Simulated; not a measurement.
LaP2Ru2:

```
La Ru P
1.0
    -2.01271    2.01271    5.47562
     2.01271   -2.01271    5.47562
     2.01271    2.01271   -5.47562
La Ru P
1 2 2
Direct
  0.00000 0.00000 0.00000
  0.25000 0.75000 0.50000
  0.75000 0.25000 0.50000
  0.35491 0.35491 0.00000
  0.64509 0.64509 0.00000
```

The cell is a database's computed one.

| Quantity | Value |
| --- | --- |
| Program | unnamed code |
| Task | single point |
| Functional | PBEsol |
| Potentials or basis | built-in PAW |
| Cutoff | 420 eV (not typed: the program's choice for these potentials) |
| k mesh | 9 × 9 × 9 |
| Occupations | fermi-dirac, width 0.05 eV |
| Spin | no spin polarisation |

On this cell: pressure -3.4 GPa; largest force 0.146 eV/Å; band gap on the k mesh none (metal or under the smearing width).

The same run follows on a disturbed copy (atoms moved at random, drawn with an rms of 0.05 Å):

```xyz
5
Lattice="-2.0127 2.0127 5.4756 2.0127 -2.0127 5.4756 2.0127 2.0127 -5.4756" Properties=species:S:1:pos:R:3 pbc="T T T"
La   -0.0429   -0.0018   -0.0253
Ru    1.9947    0.0068    2.7272
Ru   -0.0108    2.0112    2.7232
P     0.0571   -0.0080    3.8729
P     0.0263    0.0158    7.0794
```

Question: What does the disturbed cell give?

Answer: The energy (extrapolated to zero smearing) moves by +10.6 meV/atom; pressure -2.4 GPa; largest force 0.906 eV/Å; band gap on the k mesh none (metal or under the smearing width).

Forces on the atoms (eV/Å):
```
La   0.156  0.012  0.090
Ru   0.780  0.000 -0.036
Ru   0.326  0.027  0.153
P   -0.840  0.086  0.329
P   -0.422 -0.124 -0.535
```

Stress tensor (GPa, compression positive):
```
-2.10  0.00 -0.76
 0.00 -2.77  0.42
-0.76  0.42 -2.33
```

Caveats: the PAW data sets come from PBE, with cores solved anew for the run's functional, which leaves a small shift of forces and pressure.

Timing: of two timed runs behind this (PBEsol single point; inputs of 5 atoms), the shorter needed 7.5 s of wall time and the longer 59 s, on 2 threads of Arm Neoverse V1. Launch command: `dft run input.yaml --threads 2 --pin off --max-ram 5632MiB --backend cpu --events-out ev --progress --plain --runs-dir out`. The hosts were shared, so the times are rough. The program was a development build.
